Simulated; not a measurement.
A AlClO cell: a random packing of atoms, relaxed.

```yaml
crystal:
  lattice:
    - [5.63932, 0.23919, 1.42640]
    - [0.19560, 6.26600, -0.17799]
    - [1.37410, -0.14676, 5.66990]
  atoms:
    - { symbol: Al, position: [0.88802, 0.67644, 0.32688] }
    - { symbol: Al, position: [0.90219, 0.25370, 0.79771] }
    - { symbol: Al, position: [0.43348, 0.00824, 0.79948] }
    - { symbol: Cl, position: [0.24628, 0.83367, 0.20570] }
    - { symbol: Cl, position: [0.02413, 0.35131, 0.37926] }
    - { symbol: Cl, position: [0.86865, 0.60753, 0.95713] }
    - { symbol: O, position: [0.61459, 0.80083, 0.56740] }
    - { symbol: O, position: [0.60484, 0.17151, 0.89410] }
    - { symbol: O, position: [0.16117, 0.12025, 0.79495] }
```

Computed with an electronic-structure code, DFT PBE+D3(BJ), scalar-relativistic, plane waves, PAW.

Plane waves to 420 eV, a k mesh through Γ of 4×3×4 on the computed 9-atom cell and Gaussian smearing (0.02 eV); no spin polarisation.

Describe its local order.

Counting as bonded all pairs within 1.2 times the summed covalent radii, but none from a metal cation to another cation:

```csv
atom → neighbour,mean count,mean length (Å),spread (Å)
Al → Cl,2.00,2.29,0.09
Al → O,2.00,1.69,0.02
Cl → Al,2.00,2.29,0.09
O → Al,2.00,1.69,0.02
```

Angles between all pairs of such bonds at an atom (mean ± spread): 109 ± 9° at Al, 120 ± 1° at Cl, 157 ± 13° at O.

Does it have a gap?

It has a gap on the mesh of 4.08 eV. Levels at Γ next to the Fermi level (eV from it): -3.11, -2.94, -2.84, -2.61, -2.35, -2.06, 2.04, 4.23, 4.48, 5.13, 5.33, 5.74.

An odd mesh misses points on the zone edge, so a gap read on it can be too wide.

Cost: 2 runs of about 2 core-minutes in all (earlier runs that led there not counted), on Intel Xeon Platinum 8488C (Sapphire Rapids) (shared hosts).